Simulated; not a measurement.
Input and command of a plane-wave DFT calculation:

```yaml
crystal:
  lattice:
    - [2.94, 0.0, 0.0]
    - [-1.47, 2.5461146871, 0.0]
    - [0.0, 0.0, 2.79]
  atoms:
    - { symbol: Nb, position: [0.0, 0.0, 0.5] }
    - { symbol: "N", position: [0.6666666667, 0.3333333333, 0.0] }
basis:
  ecutwfc: 500
kpoints:
  mp_grid: { grid: [9, 9, 8] }
hamiltonian:
  xc: r2scan
scf:
  occupations: { method: gaussian, width: 0.1 }
output:
  forces: true
  stress: true
  eigenvalues: true
relax:
  adjacent_minimum: "off"
  f_tol: 0.05
  max_steps: 80
  cell: { stress_tol: 0.5 }
```

```bash
dft run input.yaml --threads 1 --pin off --max-ram 2560MiB --backend cpu --events-out ev --progress --plain --runs-dir out
```

Processor: Intel(R) Xeon(R) Platinum 8488C (Sapphire Rapids), 1 thread, on a host shared with other jobs.

**Question.** Estimate time, memory and problem size.

**Answer.** About 13 s on 1 thread of Intel(R) Xeon(R) Platinum 8488C (Sapphire Rapids), on a shared host, peak memory 0.44 GiB. It solves 13 bands at 60 k points (the mesh reduced by the symmetry that the task leaves, which can be less than the crystal's) with about 551 plane waves (on the last cell), in 27 SCF iterations over 5 ionic steps.
